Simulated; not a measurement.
# NaVAsO5 — electric field gradients

The cell is a computed structure from the Materials Project (it need not be an observed phase), taken as it stands.

```cif
data_structure
_symmetry_space_group_name_H-M 'P 1'
_symmetry_Int_Tables_number 1
_cell_length_a 6.8070
_cell_length_b 8.8798
_cell_length_c 7.2144
_cell_angle_alpha 90.000
_cell_angle_beta 114.610
_cell_angle_gamma 90.000
_cell_volume 396.46
loop_
_atom_site_label
_atom_site_type_symbol
_atom_site_fract_x
_atom_site_fract_y
_atom_site_fract_z
_atom_site_occupancy
Na1 Na 0.24241 0.57753 0.23325 1
Na2 Na 0.75759 0.07753 0.26675 1
Na3 Na 0.75759 0.42247 0.76675 1
Na4 Na 0.24241 0.92247 0.73325 1
V5 V 0.74429 0.74165 0.51717 1
V6 V 0.25571 0.24165 0.98283 1
V7 V 0.25571 0.25835 0.48283 1
V8 V 0.74429 0.75835 0.01717 1
As9 As 0.24896 0.56586 0.74773 1
As10 As 0.75104 0.06586 0.75227 1
As11 As 0.75104 0.43414 0.25227 1
As12 As 0.24896 0.93414 0.24773 1
O13 O 0.43218 0.69312 0.90645 1
O14 O 0.56782 0.19312 0.59355 1
O15 O 0.56782 0.30688 0.09355 1
O16 O 0.43218 0.80688 0.40645 1
O17 O 0.63552 0.54124 0.38033 1
O18 O 0.36448 0.04124 0.11967 1
O19 O 0.36448 0.45876 0.61967 1
O20 O 0.63552 0.95876 0.88033 1
O21 O 0.75176 0.69084 0.75079 1
O22 O 0.24824 0.19084 0.74921 1
O23 O 0.24824 0.30916 0.24921 1
O24 O 0.75176 0.80916 0.25078 1
O25 O 0.84786 0.95718 0.60938 1
O26 O 0.15214 0.45718 0.89062 1
O27 O 0.15214 0.04282 0.39062 1
O28 O 0.84786 0.54282 0.10938 1
O29 O 0.05237 0.82031 0.07716 1
O30 O 0.94763 0.32031 0.42284 1
O31 O 0.94763 0.17969 0.92284 1
O32 O 0.05237 0.67969 0.57716 1
```

Atoms are numbered from 1 in the order listed; like atoms form one site, named after its first atom.

Computed with an electronic-structure code: DFT, PBE, plane waves and PAW, scalar-relativistic, collinear spin, 420 eV cutoff, Γ-centred 6×4×5 k-points, Fermi–Dirac smearing 0.05 eV. Start moments as typed (μB): 1 on each V, none on the rest.

V_zz is the principal component of the electric field gradient with the largest magnitude, η = (V_xx − V_yy)/V_zz and C_Q = eQV_zz/h.

Na-23: I = 3/2, Q = 104.0 mb; 51V: I = 7/2, Q = -52.00 mb; 75As: I = 3/2, Q = 311.0 mb; 17O: I = 5/2, Q = -25.58 mb. Nuclear quadrupole moments: year-2017 set (Pyykkö).

(1) Give the quadrupolar parameters of the distinct sites.

Results:

(1) 

| site | atoms (order as listed) | first shell | V_zz (10²¹ V/m²) | η | C_Q (MHz) |
| --- | --- | --- | --- | --- | --- |
| Na | 1, 2, 3, 4 | 7 O at 2.39–2.77 Å | 1.06 | 0.28 | 2.66 |
| V | 5, 6, 7, 8 | 6 O at 1.72–2.05 Å | -1.93 | 0.30 | 2.42 |
| As | 9, 10, 11, 12 | 4 O at 1.72–1.73 Å | -1.25 | 0.33 | -9.43 |
| O13 | 13, 14, 15, 16 | 1 As at 1.72 Å, 1 V at 2.02 Å, angle 144°; also 2 Na at 2.46–3.29 Å | 13.74 | 0.18 | -8.50 |
| O17 | 17, 18, 19, 20 | 1 As at 1.73 Å, 1 V at 2.02 Å, angle 126°; also 2 Na at 2.45–2.77 Å | 13.20 | 0.27 | -8.16 |
| O21 | 21, 22, 23, 24 | 2 V at 1.72–2.03 Å, angle 148°; also 1 Na at 2.39 Å | 0.92 | 0.80 | -0.571 |
| O25 | 25, 26, 27, 28 | 1 As at 1.73 Å, 1 V at 2.05 Å, angle 123°; also 2 Na at 2.47–2.52 Å | 13.34 | 0.30 | -8.25 |
| O29 | 29, 30, 31, 32 | 1 As at 1.72 Å, 1 V at 2.03 Å, angle 138°; also 1 Na at 2.53 Å | 13.83 | 0.21 | -8.56 |

At O13, O17, O25 and O29 V_zz points along the shorter of its two bonds, to As (within 7°) in each case.

The largest force is 1.0 eV/Å, so the atoms aren't at the calculated equilibrium and relaxing them would move these values. With no gap above 0.1 eV, as in a metal, the gradients converge slowly in k; expect changes of a tenth or more on a denser mesh. Semilocal functionals can leave a metal where correlation in the d or f shell opens a gap in the real compound, and that would change the values at and beside V. All moments are parallel here, as the start or the cell imposes; many such compounds order antiparallel, where fields and spin densities carried over to other atoms largely cancel. The magnetic order is the one that the run reached from its start moments, not necessarily the measured one (the real compound may not order at all).

A run of the calculation behind this (32 atoms in its input) took 3.5 min on 4 threads of Intel Xeon 6975P-C (Granite Rapids), with a peak memory of 4.5 GiB. Launch command: `dft run input.yaml --threads 4 --pin off --max-ram 8192MiB --backend cpu --events-out ev --progress --plain --runs-dir out`. The host was shared, so the time is rough. The program was a development build.
